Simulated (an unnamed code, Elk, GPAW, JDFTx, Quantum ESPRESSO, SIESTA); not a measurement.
LiF: programs and potentials compared

```
CELL_PARAMETERS angstrom
0.00000 2.01400 2.01400
2.01400 0.00000 2.01400
2.01400 2.01400 0.00000
ATOMIC_POSITIONS crystal
F 0.50000 0.50000 0.50000
Li 0.00000 0.00000 0.00000
```

Alike in all runs: task band structure; functional PBE; k mesh 11 × 11 × 11; occupations fermi-dirac, width 0.05 eV; no spin polarisation; no spin-orbit coupling. Pressure is positive in compression and, in plane waves, holds the error of the finite cutoff. Gaps are the smaller of the mesh's and the band path's.

| program and potentials | plane-wave cutoff (eV) | notes | band gap (eV) | pressure (GPa) |
| --- | --- | --- | --- | --- |
| GPAW, GPAW PAW data sets (gpaw-data 1.2.1), newer versions | 800 | 4 valence electrons an atom on average | 9.07 | 3.17 |
| SIESTA, files PseudoDojo sr-pbe-0.4.1-standard, DZP (energy shift 0.003 Ry; two zetas on semicore shells) | - | atomic basis; 5 valence electrons an atom on average | 9.02 | 2.61 |
| unnamed code, all-electron LAPW, scalar-relativistic | - | - | 9.07 | 2.02 |
| Elk, all-electron APW+lo | - | - | 9.07 | - |
| JDFTx, PseudoDojo-SR-PBE-0.5-standard | 1143 | 5 valence electrons an atom on average | 9.11 | - |
| Quantum ESPRESSO, PseudoDojo 0.4.1 SR PBE standard | 1143 | 5 valence electrons an atom on average | 9.11 | 1.75 |

The band gap spans 9.02 (SIESTA, files PseudoDojo sr-pbe-0.4.1-standard, DZP (energy shift 0.003 Ry; two zetas on semicore shells)) to 9.11 eV (Quantum ESPRESSO, PseudoDojo 0.4.1 SR PBE standard), with all-electron results at 9.07. The pressure spans 1.75 (Quantum ESPRESSO, PseudoDojo 0.4.1 SR PBE standard) to 3.17 GPa (GPAW, GPAW PAW data sets (gpaw-data 1.2.1), newer versions), with all-electron results at 2.02. The paths' points differ, which is worth about 0.01 eV. Rows in atomic bases carry the error of their basis and grid, which can be large.

The functional is the same throughout but for its coding, so the spread measures potentials, basis and numerics; runs on potential files found faulty are left out.

Wall time of the runs with 2 atoms in the input: PBE band structure in the unnamed code, 4.8 s on one thread. They ran on various AMD EPYC, Arm Neoverse and Intel Xeon processors. The hosts were shared with other jobs. The unnamed code was a development build. Quantum ESPRESSO was version 7.5.
